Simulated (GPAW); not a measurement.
HfS2: band structure with vdW-DF-cx

**Measured values to compare with.**

From “Stress-Tuned Optical Transitions in Layered 1T-MX2 (M= Hf, Zr, Sn; X= S, Se) Crystals”, 2022, arxiv:2210.12074, for a bulk crystal of HfS2: band gap 1.96 eV (indirect).

The system is HfS2.

```
Hf S
1.0
     3.63966    0.00000    0.00000
    -1.81983    3.15204    0.00000
     0.00000    0.00000    6.05556
Hf S
1 2
Direct
  0.00000 0.00000 0.00000
  0.33333 0.66667 0.23605
  0.66667 0.33333 0.76395
```

The cell is a database's computed one.

```
Program                   : GPAW 26.7.0
Task                      : band structure
Functional                : vdW-DF-cx
Potentials or basis       : GPAW PAW data sets (gpaw-data 1.2.1)
Cutoff                    : 600 eV
Basis                     : pw
k mesh                    : 6 × 6 × 3
Occupations               : fermi-dirac, width 0.05 eV
Spin                      : spin-orbit coupling, no magnetisation
Maxiter                   : 150
Band path                 : GMKGALHA,LM,KH
Band points               : 80
spin axis theta (degrees) : 54.7
spin axis phi (degrees)   : 45
Soc after scf             : second variation
```

* Largest force: 0.272 eV/Å
* Band gap on the k mesh: 1.14 eV, indirect (least direct gap 1.86 eV)
* Band gap along the path: 1.08 eV, indirect (least direct gap 1.86 eV)

Forces in eV/Å, atoms in the order of the input:
```
Hf   0.000  0.000  0.000
S    0.000  0.000  0.272
S    0.000  0.000 -0.272
```

Levels at the corners of the path, in eV from the valence-band top:
```csv
point,band 20,band 21,band 22,band 23,band 24,band 25,band 26,band 27,band 28,band 29
Γ,-0.23,-0.06,-0.06,0.00,0.00,1.86,1.86,1.91,1.91,2.65
M,-2.44,-1.81,-1.81,-1.24,-1.24,1.24,1.24,3.77,3.77,4.07
K,-2.12,-2.05,-2.05,-1.63,-1.62,2.49,2.49,3.49,3.49,3.76
Γ,-0.23,-0.06,-0.06,0.00,0.00,1.86,1.86,1.91,1.91,2.65
A,-1.68,-0.25,-0.25,-0.09,-0.09,1.85,1.85,1.88,1.88,2.90
L,-2.33,-1.17,-1.17,-0.86,-0.86,1.08,1.08,3.79,3.79,4.08
H,-2.05,-1.81,-1.81,-1.80,-1.80,2.64,2.64,3.22,3.22,3.46
A,-1.68,-0.25,-0.25,-0.09,-0.09,1.85,1.85,1.88,1.88,2.90
L,-2.33,-1.17,-1.17,-0.86,-0.86,1.08,1.08,3.79,3.79,4.08
M,-2.44,-1.81,-1.81,-1.24,-1.24,1.24,1.24,3.77,3.77,4.07
K,-2.12,-2.05,-2.05,-1.63,-1.62,2.49,2.49,3.49,3.49,3.76
H,-2.05,-1.81,-1.81,-1.80,-1.80,2.64,2.64,3.22,3.22,3.46
```

It took 44 s on 1 thread of AMD EPYC 9R14 (Zen 4), with other jobs on the host, peak memory 0.4 GiB.

Against the measured gap of HfS2, 1.96 eV (indirect; quoted in “Stress-Tuned Optical Transitions in Layered 1T-MX2 (M= Hf, Zr, Sn; X= S, Se) Crystals”, 2022, arxiv:2210.12074), the calculated 1.08 eV is off by -0.88 eV. The value is that of vdW-DF-cx, without temperature or zero-point motion. The cell is a database's relaxed one, not the measured one, which moves gaps too.

Caveat: spin-orbit coupling was added after a scalar SCF, so levels and gaps hold it while energy, forces, pressure and moments don't; this program's spin-orbit splittings come out too wide for heavy elements; the PAW data sets were made with another functional, which shifts forces and pressure a little.
